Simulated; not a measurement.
A run of the program:

Contents of input.yaml:

```yaml
crystal:
  lattice:
    - [1.889, -5.1825, 0.0]
    - [1.889, 5.1825, 0.0]
    - [0.0, 0.0, 4.221]
  atoms:
    - { symbol: Gd, position: [0.14, 0.86, 0.75], spin: 7.0 }
    - { symbol: Gd, position: [0.86, 0.14, 0.25], spin: 7.0 }
    - { symbol: Ni, position: [0.428, 0.572, 0.75], spin: 1.0 }
    - { symbol: Ni, position: [0.572, 0.428, 0.25], spin: 1.0 }
kpoints:
  mp_grid: { grid: [8, 8, 6] }
  band_path:
    path:
      - [0.0, 0.0, 0.0]
      - [0.2832143152, 0.2832143152, 0.0]
      - [0.0, 0.5, 0.0]
      - [0.0, 0.5, 0.5]
      - [0.2832143152, 0.2832143152, 0.5]
      - [0.0, 0.0, 0.5]
      - [0.0, 0.0, 0.0]
      - [-0.5, 0.5, 0.0]
    npoints: 12
scf:
  occupations: { method: fermi_dirac, width: 0.05 }
hamiltonian:
  xc: pbesol
  pseudopotentials: { kind: all_electron, lapw: { basis_error: 0.002 } }
magnetization:
  spin_polarized: true
output:
  forces: true
  stress: true
  eigenvalues: true
```

Potentials or basis: all-electron LAPW, scalar-relativistic.

Command:

```sh
$ dft run input.yaml --threads 4 --pin off --max-ram 12288MiB --backend cpu --events-out ev --progress --plain --runs-dir out
```

Hardware: 4 threads of Arm Neoverse V2, on a shared host.

Q: Estimate the wall time of this run.

A: It took 89 s on 4 threads of Arm Neoverse V2, with other jobs on the host, peak memory 1.4 GiB. Counts: scf iterations 13, plane waves 803, k points 84, bands 75.
